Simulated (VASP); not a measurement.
# CsSnBr₃: how does this run end? (band structure)

CsSnBr₃, Pm-3m (no. 221), 5 atoms in the cell. PBE; PAW potentials Cs_sv, Sn_d, Br (PBE set).

INCAR:
```
ALGO = Normal
EDIFF = 1E-6
EFERMI = MIDGAP
ENCUT = 280
GGA = PE
GGA_COMPAT = F
ISMEAR = 0
LASPH = T
LCHARG = F
LREAL = F
LWAVE = F
NBANDS = 21
NELM = 100
PREC = Accurate
SIGMA = 0.03
```

KPOINTS:
```
Automatic mesh
0
Gamma
  3 3 3
  0 0 0
```

KPOINTS_OPT:
```
path GXMGRX,MR
12
line-mode
reciprocal
 0.0000000000  0.0000000000  0.0000000000  G
 0.0000000000  0.5000000000  0.0000000000  X

 0.0000000000  0.5000000000  0.0000000000  X
 0.5000000000  0.5000000000  0.0000000000  M

 0.5000000000  0.5000000000  0.0000000000  M
 0.0000000000  0.0000000000  0.0000000000  G

 0.0000000000  0.0000000000  0.0000000000  G
 0.5000000000  0.5000000000  0.5000000000  R

 0.5000000000  0.5000000000  0.5000000000  R
 0.0000000000  0.5000000000  0.0000000000  X

 0.5000000000  0.5000000000  0.0000000000  M
 0.5000000000  0.5000000000  0.5000000000  R
```

POSCAR:
```
CsSnBr3
1.0
    5.8390056100      0.0000000000      0.0000000000
    0.0000000000      5.8390056100      0.0000000000
    0.0000000000      0.0000000000      5.8390056100
Cs Sn Br
1 1 3
Direct
    0.0000000000      0.0000000000      0.0000000000
    0.5000000000      0.5000000000      0.5000000000
    0.0000000000      0.5000000000      0.5000000000
    0.5000000000      0.5000000000      0.0000000000
    0.5000000000      0.0000000000      0.5000000000
```

Commands:
```
cat potpaw_PBE.64/Cs_sv/POTCAR potpaw_PBE.64/Sn_d/POTCAR potpaw_PBE.64/Br/POTCAR > POTCAR
mpirun -np 1 vasp_std > vasp.out
```

## Answer

VASP stops with «The number of bands is not sufficient to hold all electrons. I am sorry, but this calculation does not make sense. If you want to calculate only selected states, you need to set either EFERMI or EREF. EREF specifies around which energy states are supposed to be calculated. I found NBANDS = 21, NELECT = 44».

Cause: too few bands. NBANDS has to hold all electrons and, with smearing, some empty bands too.

Changes that mend it:
```
- NBANDS = 21
+ NBANDS = 37
```

The faulty run was also given a lower NELM, to keep it short.
